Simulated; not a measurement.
# Gradients around a point defect in CdSe with potassium replacing Cd

Defect: potassium replacing Cd, cell charge -1, 32 atoms; a supercell of CdSe (wurtzite type, P6_3mc) built from a structure deposited in the COD (the entry's cell lengths or inner coordinates differ somewhat from later room-temperature determinations), with all atoms left at the host's positions.

Space group P3m1 (No. 156); a = 8.6000, c = 14.0400 Å, γ = 120.00°.

| site | Wyckoff | site symmetry | x | y | z |
| --- | --- | --- | --- | --- | --- |
| K | 1a | 3m. | 0.0000 | 0.0000 | 0.0000 |
| Cd2 | 1a | 3m. | 0.0000 | 0.0000 | 0.5000 |
| Cd3 | 3d | .m. | 0.0000 | 0.5000 | 0.0000 |
| Cd4 | 3d | .m. | 0.0000 | 0.5000 | 0.5000 |
| Cd9 | 3d | .m. | 0.1667 | 0.8333 | 0.2500 |
| Cd10 | 3d | .m. | 0.1667 | 0.8333 | 0.7500 |
| Cd15 | 1c | 3m. | 0.6667 | 0.3333 | 0.2500 |
| Cd16 | 1c | 3m. | 0.6667 | 0.3333 | 0.7500 |
| Se17 | 1a | 3m. | 0.0000 | 0.0000 | 0.1925 |
| Se18 | 1a | 3m. | 0.0000 | 0.0000 | 0.6925 |
| Se19 | 3d | .m. | 0.0000 | 0.5000 | 0.1925 |
| Se20 | 3d | .m. | 0.0000 | 0.5000 | 0.6925 |
| Se25 | 3d | .m. | 0.1667 | 0.8333 | 0.4425 |
| Se26 | 3d | .m. | 0.1667 | 0.8333 | 0.9425 |
| Se31 | 1c | 3m. | 0.6667 | 0.3333 | 0.4425 |
| Se32 | 1c | 3m. | 0.6667 | 0.3333 | 0.9425 |

One atom of each set is listed.

Method: Kohn–Sham DFT, PBE, plane waves and PAW, scalar-relativistic, 420 eV cutoff, Γ-centred 3×3×2 k-points, Fermi–Dirac smearing 0.01 eV, cell charge -1.

Conventions: |V_zz| ≥ |V_yy| ≥ |V_xx|, η = (V_xx − V_yy)/V_zz, C_Q = eQV_zz/h.

Moments used: Q(39K) = 60.30 mb. A dash for C_Q marks nuclei without such a moment.

The last gradient column comes from a run on the pure host: its own cell of 4 atoms at the same lattice, PBE, 9×9×5 k-points, atoms as given. Small differences can come from the two k-meshes. The host run has forces up to 0.3 eV/Å, so its positions are off equilibrium and its gradients hang on them. Its pressure is 3 GPa.

(1) List the sites by distance from the defect with their parameters.

## Answers

(1) The run is not spin-polarised.

```tsv
site	atoms alike	distance (Å)	to the next image (Å)	V_zz (10²¹ V/m²)	η	C_Q (MHz)	V_zz (η) in the pure host
K	1	0.00	8.60	1.19	0.00	1.74	Cd 3.00 (0.00)
Se26	3	2.61	6.62	-23.6	0.05	–	-1.62 (0.00)
Se17	1	2.70	9.01	-20.5	0.00	–	-1.62 (0.00)
Cd9	3	4.30	7.45	3.80	0.47	–	3.00 (0.00)
Cd10	3	4.30	7.45	1.02	0.56	–	3.00 (0.00)
Cd3	3	4.30	4.30	5.21	0.11	–	3.00 (0.00)
Se18	1	4.32	9.62	-0.97	0.00	–	-1.62 (0.00)
Se32	1	5.03	5.03	1.21	0.00	–	-1.62 (0.00)
Se19	3	5.08	5.08	-2.88	0.44	–	-1.62 (0.00)
Cd15	1	6.08	6.08	3.59	0.00	–	3.00 (0.00)
Cd16	1	6.08	6.08	2.44	0.00	–	3.00 (0.00)
Se20	3	6.09	6.09	-1.44	0.66	–	-1.62 (0.00)
Se31	1	7.95	7.95	-2.31	0.00	–	-1.62 (0.00)
Cd4	3	8.23	8.23	2.39	0.05	–	3.00 (0.00)
```

The nearest sites are listed, then the nearest (where missing) and the farthest of each element: 14 of 16 sites, with |V_zz| up to 3.09 on the others.

Against the pure host, among the host's own atoms, the gradient tensor moves most on Se26 at 2.61 Å, by 24.2 along its most changed direction (V_zz from -1.62 to -23.6, now along another axis); on Cd4, the farthest listed (8.23 Å), it moves by 0.62. On Se26 the largest value lies along another axis than in the host, so the two V_zz can't be compared directly. On Se32 the defect's part outweighs the host's, and V_zz turns sign along the same axis.

The impurity has 4 Se at 2.61–2.70 Å.

The defect repeats with the cell of 32 atoms, so it feels its images. Cd3, Se32, Se19, Cd15, Cd16, Se20 and Se31 and others lie about as near to a second image as to the first, so V_zz and η there (zeros too) aren't those beside a lone defect. A uniform background compensates the cell's charge. Without spin–orbit coupling (the program notes it for Cd) the gradients can shift by some per cent, and by up to a factor of two as the program warns. With a gap of 0.6 eV on this mesh, small gradients can still move by 0.1 × 10²¹ V/m² or more as the k-mesh gets denser. The neighbours have not yet relaxed around the defect (largest force 2.1 eV/Å), and relaxing can change the values around it severalfold.

The run took 46 s of wall time (3 min of CPU time) and 5.3 GiB at its peak, on 4 threads of Intel Xeon 6975P-C (Granite Rapids) (x86_64; 16 cores open to the job, memory cap 8.0 GiB, no GPU), a shared host with a load of 0.5 a core.
